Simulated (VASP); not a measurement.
A run of VASP 6.6.1:

INCAR

```
PREC     = Accurate       # precision mode
ENCUT    = 520            # plane-wave cutoff, eV
EDIFF    = 1E-8           # SCF threshold, eV
ISMEAR   = -1             # smearing method
SIGMA    = 0.05           # smearing width, eV
LREAL    = False          # projectors in reciprocal space
LASPH    = True           # aspherical terms in the spheres
NELM     = 60             # most SCF steps
ALGO     = Fast           # electronic algorithm
ISIF     = 2              # what is computed and relaxed
LWAVE    = False          # write WAVECAR
LCHARG   = False          # write CHGCAR
GGA      = PE             # functional
LEFG     = True         
NBANDS   = 31             # bands
```

KPOINTS

```
regular mesh
0
Gamma
  9 9 9
```

File POSCAR:

```
InAg3
1.0
    4.1440000000      0.0000000000      0.0000000000
    0.0000000000      4.1440000000      0.0000000000
    0.0000000000      0.0000000000      4.1440000000
In Ag
1 3
Direct
    0.0000000000      0.0000000000      0.0000000000
    0.0000000000      0.5000000000      0.5000000000
    0.5000000000      0.0000000000      0.5000000000
    0.5000000000      0.5000000000      0.0000000000
```

Potentials or basis: VASP PAW PBE potentials, release 64 (In_d, Ag).

Launch:

```console
$ cat potpaw_PBE.64/In_d/POTCAR potpaw_PBE.64/Ag/POTCAR > POTCAR
$ mpirun -np 1 vasp_std > vasp.out
```

Hardware: 1 thread of Intel(R) Xeon(R) 6975P-C (Granite Rapids) (shared host).

Task: Estimate the wall time of this run.

Result: Wall time 54 s on 1 thread of Intel(R) Xeon(R) 6975P-C (Granite Rapids), with other jobs on the host, peak memory 0.21 GiB. Counts: scf iterations 23, k points 35.
